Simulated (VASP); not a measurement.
Results of a calculation; reference values are marked as such.
# Can a plain input be trusted? Electron localisation function, 7 materials

Plain means here: program defaults, k points 0.5 per Å apart. The error is the difference from a run with the tightest settings of the same material. Wanted: ELF midway between neighbours within 0.01; largest ELF farther than 0.7 Å from a nucleus within 0.02.

| Material | Functional | ELF midway between neighbours: error | Largest ELF farther than 0.7 Å from a nucleus: error | Worst error over its tolerance | Time (s) | Time of the tuned input (s) |
|---|---|---|---|---|---|---|
| Si (Fd-3m) | r2SCAN | 0.006 | 0.005 | 0.56 | 1.2 | 1.6 |
| MgTe (F-43m) | LDA | 0.004 | 0.002 | 0.42 | 1.0 | 1.9 |
| AlP (F-43m) | r2SCAN | 0.003 | 0.002 | 0.29 | 2.0 | 3.1 |
| PbSe (Fm-3m) | r2SCAN | 0.022 | 0.000 | 2.2 | 1.9 | 5.7 |
| Rb (Im-3m) | PBE | 0.017 | 0.073 | 3.7 | 0.8 | 1.1 |
| Y (P6_3/mmc) | PBE | 0.004 | 0.021 | 1.02 | 1.7 | 2.8 |
| AlFe (Pm-3m) | r2SCAN | 0.016 | 0.021 | 1.6 | 3.3 | 31 |

4 of the 7 plain inputs miss the tolerance; the largest miss is Rb (Im-3m), at 3.7 times it. The tuned input takes longer each time.
